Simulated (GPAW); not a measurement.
Runs of GPAW 26.7.0 on TiC. Symmetry: Fm-3m, No. 225, cubic system. Conventional cell: a = 4.331 Å, b = 4.331 Å, c = 4.331 Å, α = 90.00°, β = 90.00°, γ = 90.00°. Ti (site symmetry m-3m) is surrounded by 6 C at 2.17 Å. C (site symmetry m-3m) has 6 Ti at 2.17 Å as nearest neighbours. The cell is a database's computed one.

```csv
task,level,potentials or basis,cell,smearing,band path,band points,optimizer,fmax,max steps,gap on the mesh (eV),pressure (GPa),relaxed volume (Å³/atom)
band structure,LDA,"the program's PAW data sets (release 1.2.1) made for this functional, pw",as given,fermi-dirac 0.05 eV,"GXWKGLUWLK,UX",80,-,-,-,-,-11.8,-
band structure,revPBE,"the program's PAW data sets (release 1.2.1) made for this functional, pw",as given,fermi-dirac 0.05 eV,"GXWKGLUWLK,UX",80,-,-,-,-,4.4,-
single point,PBE,"GPAW PAW data sets (gpaw-data 1.2.1), pw",as given,gaussian 0.011 eV,-,-,-,-,-,none,0.9,-
relaxation of cell and atoms,RPBE,"the program's PAW data sets (release 1.2.1) made for this functional, pw",relaxed,fermi-dirac 0.05 eV,-,-,BFGS,0.05 eV/Å,60,none,0.1,(a)
relaxation of cell and atoms,PBEsol,"PAW data sets generated in the run's folder for this functional, pw",relaxed,fermi-dirac 0.05 eV,-,-,BFGS,0.05 eV/Å,60,none,0.1,9.93
relaxation of cell and atoms,LDA,"the program's PAW data sets (release 1.2.1) made for this functional, pw",relaxed,fermi-dirac 0.05 eV,-,-,LBFGS,0.05 eV/Å,40,none,0.4,9.69
band structure,RPBE,"the program's PAW data sets (release 1.2.1) made for this functional, pw",as given,fermi-dirac 0.05 eV,"GXWKGLUWLK,UX",80,-,-,-,-,(b),-
relaxation of cell and atoms,PBE,"GPAW PAW data sets (gpaw-data 1.2.1), pw",relaxed to -2 GPa,fermi-dirac 0.05 eV,-,-,FIRE,0.02 eV/Å,100,none,-2.3,-
```

Alike in all rows: no spin polarisation; k mesh 11 × 11 × 11; cutoff (eV) 800.

Question: Estimate the missing entries.

Answer: (a) 10.38; (b) 5.6.

Caveats: the real-space grid changes only in steps as the cell moves (some runs).

A gap of «none» marks a metal or a gap under the smearing width.

Cost: 8 timed runs behind this (inputs of 2 atoms) took 18 s to 2 min of wall time each (median 42 s), on one thread of Arm Neoverse V1. Of these: PBE single point, 18 s; RPBE band structure, 33 s; revPBE band structure, 35 s; LDA cell relaxation, 50 s; RPBE cell relaxation, 67 s; PBE cell relaxation, 2 min. The times give a sense of scale, and aren't a controlled comparison. The hosts were shared with other jobs.
